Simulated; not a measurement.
TePb:

```
Pb Te
1.0
     4.00229    0.00000    0.00000
     0.00000    4.00229    0.00000
     0.00000    0.00000    4.00229
Pb Te
1 1
Direct
  0.00000 0.00000 0.00000
  0.50000 0.50000 0.50000
```

Measurements of this composition are mostly on another form, of space group No. 225.

Base run:

- Program: an electronic-structure code
- Functional: r2SCAN
- Potentials or basis: all-electron LAPW, scalar-relativistic
- Cutoff: 147 eV (chosen from the basis error)
- Basis error allowed: 0.001 eV/atom
- k mesh: 7 × 7 × 7
- Occupations: fermi-dirac, width 0.05 eV
- Spin: no spin polarisation

Its results: pressure -0.2 GPa.

**Question.** The run is repeated on the same cell with these changes: functional from r2SCAN to PBEsol. What comes out?

**Answer.** Pressure -2.7 GPa.

Wall-clock times with 2 atoms in the input: PBEsol band structure, 10 s; r2SCAN band structure, 13 s. They ran on one thread of Arm Neoverse V1. This isn't a like-for-like benchmark. The hosts were shared, and the program was a development build.
